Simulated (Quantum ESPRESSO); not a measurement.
A run of Quantum ESPRESSO 7.5 is set up as follows.

The input run.py:

```python
import numpy as np
from ase.calculators.espresso import Espresso, EspressoProfile
from ase.io import read

atoms = read('AlRh.cif')

input_data = {
    'control': {'calculation': 'scf', 'prefix': 'pwscf', 'outdir': './tmp', 'tprnfor': True, 'tstress': True, 'disk_io': 'nowf'},
    'system': {'ecutwfc': 45.0, 'ecutrho': 360.0, 'nbnd': 15, 'occupations': 'smearing', 'smearing': 'fd', 'degauss': 0.00367493},
    'electrons': {'conv_thr': 4e-10, 'electron_maxstep': 120, 'mixing_beta': 0.5},
}
pseudopotentials = {'Al': 'al_pbesol_v1.uspp.F.UPF', 'Rh': 'rh_pbesol_v1.4.uspp.F.UPF'}
profile = EspressoProfile(command='mpirun -n 2 pw.x -nk 2', pseudo_dir='pseudo')
dft = Espresso(profile=profile, input_data=input_data, pseudopotentials=pseudopotentials, kpts=(9, 9, 9), koffset=(0, 0, 0))
atoms.calc = dft

print(f'energy {atoms.get_potential_energy():.8f} eV')
print('forces (eV/A)')
print(np.round(atoms.get_forces(), 6))
print('stress (eV/A^3, Voigt)')
print(np.round(atoms.get_stress(), 8))
print(f'Fermi level {dft.get_fermi_level():.4f} eV')
```

File AlRh.cif:

```cif
data_AlRh
_cell_length_a 2.97732247
_cell_length_b 2.97732247
_cell_length_c 2.97732247
_cell_angle_alpha 90.00000000
_cell_angle_beta 90.00000000
_cell_angle_gamma 90.00000000
_space_group_name_H-M_alt 'P1'
_space_group_name_Hall 'P 1'
_space_group_IT_number 1
loop_
_space_group_symop_operation_xyz
'x,y,z'
loop_
_atom_site_label
_atom_site_type_symbol
_atom_site_symmetry_multiplicity
_atom_site_Wyckoff_symbol
_atom_site_fract_x
_atom_site_fract_y
_atom_site_fract_z
_atom_site_occupancy
Rh1 Rh 1 a 0.5000000000 0.5000000000 0.5000000000 1
Al1 Al 1 a 0.0000000000 0.0000000000 0.0000000000 1
```

Potentials or basis: GBRV 1.5 PBEsol.

Command:

```sh
$ OMP_NUM_THREADS=1 python run.py
```

Problem. Predict the band gap on the k mesh.

Solution. None (metal or under the smearing width).

Problem. What does it give for the pressure?

Solution. -1.1 GPa.

Timing: the PBEsol single point behind this (2 atoms in its input) took 6.3 s of wall time on 2 MPI ranks of Arm Neoverse V1. The host was shared with other jobs.
